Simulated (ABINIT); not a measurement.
The system is LaP.

```
CELL_PARAMETERS angstrom
0.00000 3.01250 3.01250
3.01250 0.00000 3.01250
3.01250 3.01250 0.00000
ATOMIC_POSITIONS crystal
La 0.00000 0.00000 0.00000
P 0.50000 0.50000 0.50000
```

```yaml
Program: ABINIT 10.8.3 (patched build)
Task: relaxation of cell and atoms
Functional: PBEsol
Potentials_or_basis: PseudoDojo NC SR PBEsol v0.4.1 standard
Cutoff: 1497 eV
k_mesh: 6 × 6 × 6
Occupations: fermi-dirac, width 0.05 eV
Spin: no spin polarisation
```

At the start: pressure -1.7 GPa; volume 27.34 Å³/atom.

Q: Where does the relaxation end?

A: Over 4 steps the energy falls by 3.5 meV/atom and the volume is 26.71 Å³/atom (-2.3 %); space group Fm-3m (No. 225, to 0.05 Å).

The path:
| step | energy change (eV) | largest force (eV/Å) | pressure (GPa) | volume (Å³) |
| --- | --- | --- | --- | --- |
| 1 | 0.0000 | 0.0000 | -1.73 | 54.68 |
| 2 | -0.0028 | 0.0000 | -1.35 | 54.39 |
| 3 | -0.0069 | 0.0000 | 0.03 | 53.40 |
| 4 | -0.0069 | 0.0000 | 0.00 | 53.42 |

Final structure:
```yaml
crystal:
  lattice:
    - [0.00000, 2.98919, 2.98919]
    - [2.98919, 0.00000, 2.98919]
    - [2.98919, 2.98919, 0.00000]
  atoms:
    - { symbol: La, position: [0.00000, 0.00000, 0.00000] }
    - { symbol: P, position: [0.50000, 0.50000, 0.50000] }
```

A run of the PBEsol cell relaxation behind this (2 atoms in its input) needed 2.7 min of wall time on 4 MPI ranks of Intel Xeon 6975P-C (Granite Rapids). Command: `mpirun --bind-to none -np 4 abinit run.abi > log 2>&1`. The host was shared with other jobs.
